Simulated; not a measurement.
CuI, DFT, LDA, all-electron LAPW, scalar-relativistic, run on 1 thread of Arm Neoverse V2 on a shared host.

The cell comes from COD entry 9008867, which wasn't checked; take it as a given geometry. The listed cell was then made from it by scaling, straining or moving an atom.

Command: `dft run input.yaml --threads 1 --pin off --max-ram 4096MiB --backend cpu --events-out ev --progress --plain --runs-dir out`

```yaml
crystal:
  lattice:
    - [4.2517498339, 0.0, 0.0]
    - [-2.125874917, 3.6821233666, 0.0]
    - [0.0, 0.0, 6.9941774428]
  atoms:
    - { symbol: Cu, position: [0.3333333333, 0.6666666667, 0.0] }
    - { symbol: Cu, position: [0.6666666667, 0.3333333333, 0.5] }
    - { symbol: I, position: [0.3333333333, 0.6666666667, 0.385] }
    - { symbol: I, position: [0.6666666667, 0.3333333333, 0.885] }
kpoints:
  mp_grid: { grid: [10, 10, 5] }
  band_path:
    path:
      - [0.0, 0.0, 0.0]
      - [0.5, 0.0, 0.0]
      - [0.3333333333, 0.3333333333, 0.0]
      - [0.0, 0.0, 0.0]
      - [0.0, 0.0, 0.5]
      - [0.5, 0.0, 0.5]
      - [0.3333333333, 0.3333333333, 0.5]
      - [0.0, 0.0, 0.5]
      - [0.5, 0.0, 0.5]
    npoints: 5
scf:
  occupations: { method: fermi_dirac, width: 0.05 }
hamiltonian:
  xc: lda
  pseudopotentials: { kind: all_electron, lapw: { basis_error: 0.0005 } }
output:
  forces: true
  stress: true
  eigenvalues: true
```

Task: How large is the problem that the program sets up?

Result: 42 irreducible k-points, 1389 plane waves at Γ, 53 bands.

Task: Estimate the wall time and the peak memory.

Result: 2.8 min of wall time for 11 SCF iterations, with a peak of 0.66 GiB. Times on shared machines scatter by tens of per cent.
